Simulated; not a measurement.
# NiH: strain energy, fitted

NiH, Fm-3m, a = 3.722 Å. The structure is a Materials Project entry; whether it is the stable form wasn't checked. The program: PBE, PAW, 420 eV, Γ-centred 16×16×12 mesh on 4 atoms, Gaussian smearing 0.10 eV; no spin polarisation. Series: uniaxial strain along a, with b, c and atoms relaxed; x is the strain in per cent. The axes a, b, c are those of the computed cell (2.632, 2.632, 3.722 Å), along [1 1 0], [-1 1 0], [0 0 1] of the cell named above. y is the free energy over the unstrained cell, V0 = 6.445 Å³/atom.

| x (%) | y (meV/atom) |
| --- | --- |
| -4.5 | ? |
| -3.0 | 3.96 |
| -1.5 | 0.92 |
| 0.0 | 0.00 |
| 1.5 | 0.78 |
| 3.0 | 2.94 |
| 4.5 | 6.24 |

Q: Fit y = c2 x² + c3 x³ to the other rows, turn c2 into a modulus, and predict the missing energy.

A: Least squares on the rows shown. y = 0.3857 x² − 0.01749 x³. In eV per unit strain² c2 is 3.857; this is Young's modulus along the axis (E = ½ Y V0 ε²): 2 × 3.857 × 160.2 / (6.445) = 192 GPa. At x = -4.5 the fit asked for gives 9.40 meV/atom. The run gave 9.53 meV/atom, so the fit is 0.13 meV/atom too low, a small miss on the scale of the series.

Wall time of the runs with 4 atoms in the input, where recorded: PBE single point, 7.6 s; PBE cell relaxation (6 runs), 36 to 46 s each. They ran on one thread (processor not recorded). This isn't a like-for-like benchmark. The program was a development build.
